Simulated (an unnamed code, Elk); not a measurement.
CaS: Fourier components of the all-electron density

```
Ca S
1.0
     0.00000    2.84300    2.84300
     2.84300    0.00000    2.84300
     2.84300    2.84300    0.00000
Ca S
1 1
Direct
  0.00000 0.00000 0.00000
  0.50000 0.50000 0.50000
```

Atom numbers follow the list: Ca1, S2.

Conventional cell: a = 5.686 Å, b = 5.686 Å, c = 5.686 Å, α = 90.00°, β = 90.00°, γ = 90.00°. Ca (atom 1) is surrounded by 6 S at 2.84 Å. S (atom 2) has 6 Ca at 2.84 Å as nearest neighbours.

The cell is COD entry 1011236, as deposited and not checked against the literature; nothing was relaxed. It is an old determination, and later ones may differ.

Theory: DFT, PBE, all-electron APW+lo, Dirac cores, scalar-relativistic bands (Elk 11.2.3 with local patches).

Numerical set-up: a Γ-centred 8×8×8 k mesh, Fermi–Dirac smearing of 0.0272 eV, R·Kmax = 8 on the mean sphere radius, lmax = 10, no spin polarisation; local orbitals for empty d or f shells were added to the species files; the unnamed code's LAPW agrees with Elk's plain run of this crystal within 0.15 eV in the gap (where the two part, Elk's levels and gaps are left out).

|F| is in electrons for the cell listed above (2 atoms), for atoms at rest (no thermal factor, no anomalous dispersion); h k l refer to that cell's reciprocal vectors, one member of each set of equal d and |F|.

| h k l | count | d (Å) | sin θ/λ (1/Å) | F modulus (e) |
| --- | --- | --- | --- | --- |
| 1 0 0 | 8 | 3.2828 | 0.152 | 2.99 |
| 1 0 1 | 6 | 2.8430 | 0.176 | ? |
| 1 0 -1 | 12 | 2.0103 | 0.249 | 22.94 |
| 2 1 2 | 24 | 1.7144 | 0.292 | ? |
| 0 2 0 | 8 | 1.6414 | 0.305 | 20.48 |
| 2 0 2 | 6 | 1.4215 | 0.352 | 18.93 |
| 1 3 1 | 24 | 1.3045 | 0.383 | 1.96 |
| 1 2 3 | 24 | 1.2714 | 0.393 | 17.66 |
| 3 3 2 | 24 | 1.1606 | 0.431 | 16.71 |
| 3 0 2 | 24 | 1.0943 | 0.457 | 1.45 |
| 3 0 0 | 8 | 1.0943 | 0.457 | 1.43 |
| 0 2 -2 | 12 | 1.0052 | 0.497 | ? |
| 1 -2 2 | 48 | 0.9611 | 0.520 | 1.21 |
| 0 3 3 | 6 | 0.9477 | 0.528 | 14.80 |
| 1 4 1 | 24 | 0.9477 | 0.528 | 14.78 |
| 3 4 1 | 24 | 0.8990 | 0.556 | 14.31 |
| 3 -1 -1 | 24 | 0.8671 | 0.577 | 1.13 |
| 2 -2 -2 | 24 | 0.8572 | 0.583 | 13.89 |
| 4 4 4 | 8 | 0.8207 | 0.609 | 13.49 |
| 5 3 3 | 24 | 0.7962 | 0.628 | 1.15 |

(1) Fill in the row 1 0 1.

(2) Fill in the row 0 2 -2.

(3) Fill in the row 2 1 2.

(4) What is F(000)?

Results:

(1) |F| = 27.06 e.

(2) |F| = 15.32 e.

(3) |F| = 2.84 e.

(4) The number of electrons in the cell, 36.

Wall time of the runs with 2 atoms in the input: unnamed code, 6.9 s on one thread of Intel Xeon Platinum 8488C (Sapphire Rapids). The hosts were shared, and the unnamed code was a development build.
